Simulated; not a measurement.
This script for the DFT code, driven from Python starts 3 runs on CsH, space group Pm-3m. What input does the engine get in each?

`xc_csh.py`
```python
"""One structure of CsH under several functionals."""

import warnings

import dft as az

MESH = (4, 4, 4)
SMEARING = "fixed"

warnings.simplefilter("ignore", az.DeckWarning)

system = (
    az.Lattice.of((3.818409, 0.0, 0.0), (0.0, 3.818409, 0.0), (0.0, 0.0, 3.818409))
    .atom("Cs", (0.0, 0.0, 0.0))
    .atom("H", (0.5, 0.5, 0.5))
)

calc = system.calculation().basis(19 * az.Ha).kpoints(*MESH).occupations(SMEARING).band_table()

rows = []
for value in ["blyp", "pbesol", "lda"]:
    rep = calc.functional(value).run(threads=1).report
    rows.append((value, rep["free_energy_ev"] / len(rep["lattice"]["sites"]), rep["n_iterations"], rep["gap_by_band_count_ev"], rep["n_kpoints"]))

print("  functional   F/atom (eV)    iterations  gap by band count (eV)      k-points")
for row in rows:
    print(f"{str(row[0]):>12s}  {row[1]:12.5f}  {row[2]:12d}  {row[3]:22.3f}  {row[4]:12d}")
```

Run 1:
```yaml
crystal:
  lattice:
    - [3.818409, 0.0, 0.0]
    - [0.0, 3.818409, 0.0]
    - [0.0, 0.0, 3.818409]
  atoms:
    - { symbol: Cs, position: [0.0, 0.0, 0.0] }
    - { symbol: H, position: [0.5, 0.5, 0.5] }
basis:
  ecutwfc: 517.016338673772
kpoints:
  mp_grid:
    grid: [4, 4, 4]
hamiltonian:
  xc: blyp
scf:
  occupations:
    method: fixed
output:
  eigenvalues: true
```

Run 2, against run 1:
```diff
-  xc: blyp
+  xc: pbesol
```

Run 3, against run 1:
```diff
-  xc: blyp
+  xc: lda
```

```console
$ python xc_csh.py
  functional   F/atom (eV)    iterations  gap by band count (eV)      k-points
        blyp   -2852.75288             6                   2.872            10
      pbesol   -2800.87815             6                   2.451            10
         lda   -2760.45259             6                   2.294            10
```

Caveats:
- Semilocal gaps usually lie well under measured ones.
- The structure comes from a database of computed cells and needn't be a stable or known phase.
- Gaps and levels are Kohn-Sham values on a finite set of k-points, without spin-orbit coupling.
- Total energies of different functionals can't be compared; pressures, moments and gaps at this one structure can.
- Timing: 2.5 s on 1 thread of Arm Neoverse V1, with other jobs on the host, peak memory 0.33 GiB.

(Lines on the test bed's own set-up are left out of the output.)
